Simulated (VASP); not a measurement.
MnI2:

```xyz
6
Lattice="4.1600 0.0000 0.0000 -2.0800 3.6027 0.0000 0.0000 0.0000 13.6400" Properties=species:S:1:pos:R:3 pbc="T T T"
Mn    0.0000    0.0000    0.0000
Mn    0.0000    0.0000    6.8200
I     0.0000    2.4018    1.7050
I     2.0800    1.2009    5.1150
I     0.0000    2.4018    8.5250
I     2.0800    1.2009   11.9350
```

Program: VASP 6.6.1. Alike in all runs: task single point; potentials or basis VASP PAW PBE potentials, release 64 (Mn_pv, I); cell as given; k mesh 6 × 6 × 2; cutoff (eV) 450; smearing gaussian 0.05 eV.

Q: Order these runs on this cell by their pressure, lowest first.
A. level PBEsol+U; spin collinear, ferromagnetic start; U Mn d U = 6 eV
B. level PBEsol; spin collinear, ferromagnetic start
C. level PBEsol; spin off

A: C (-9.8 GPa), B (-2.6 GPa), A (-0.8 GPa).

Caveats: the PAW data sets were made with another functional, which shifts forces and pressure a little; this functional lacks dispersion, which binds the layers, so the pressure and a relaxed spacing across them are unreliable.

Wall time of the runs with 6 atoms in the input: PBEsol single point (2 runs), 96 s to 4.1 min each; PBEsol+U single point, 4.3 min. They ran on one MPI rank of Intel Xeon Platinum 8488C (Sapphire Rapids). Each time covers all that its run computed. The hosts were shared, so the times are rough.
